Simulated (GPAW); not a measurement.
Hf:

```
Hf
1.0
     3.19670    0.00000    0.00000
    -1.59835    2.76842    0.00000
     0.00000    0.00000    5.05780
Hf
2
Cartesian
  1.5984 0.9228 3.7934
  0.0000 1.8456 1.2645
```

```yaml
Program: GPAW 26.7.0
Task: relaxation of cell and atoms
Functional: PBEsol
Dispersion: D4
Potentials_or_basis: PAW data sets generated in the run's folder for this functional
Cutoff: 600 eV
Basis: pw
k_mesh: 10 × 10 × 5
Occupations: fermi-dirac, width 0.05 eV
Spin: no spin polarisation
```

At the start: pressure -4.4 GPa; volume 22.38 Å³/atom.

Q: How do energy, volume and symmetry change on relaxing?

A: Over 8 steps the energy falls by 12.9 meV/atom and the volume is 21.45 Å³/atom (-4.2 %); space group P6_3/mmc (No. 194, to 0.05 Å).

Step by step:
```tsv
step	energy change (eV)	largest force (eV/Å)	pressure (GPa)	volume (Å³)
1	0.0000	0.0000	-4.38	44.76
2	-0.0102	0.0000	-3.44	44.35
3	-0.0221	0.0000	-1.68	43.63
4	-0.0256	0.0000	0.58	42.78
5	-0.0256	0.0000	0.54	42.79
6	-0.0257	0.0000	0.48	42.82
7	-0.0257	0.0000	0.38	42.85
8	-0.0258	0.0000	0.27	42.89
```

Final structure:
```
Hf
1.0
     3.15357    0.00000    0.00000
    -1.57679    2.73107    0.00000
     0.00000    0.00000    4.98031
Hf
2
Direct
  0.66667 0.33333 0.75000
  0.33333 0.66667 0.25000
```

Caveat: the real-space grid changes only in steps as the cell moves; pairwise dispersion overbinds metals, which lowers pressure and volume.

Run time: the PBEsol+D4 cell relaxation behind this (2 atoms in its input) took 3.7 min on one thread of Arm Neoverse V1. The host was shared, so the time is rough.
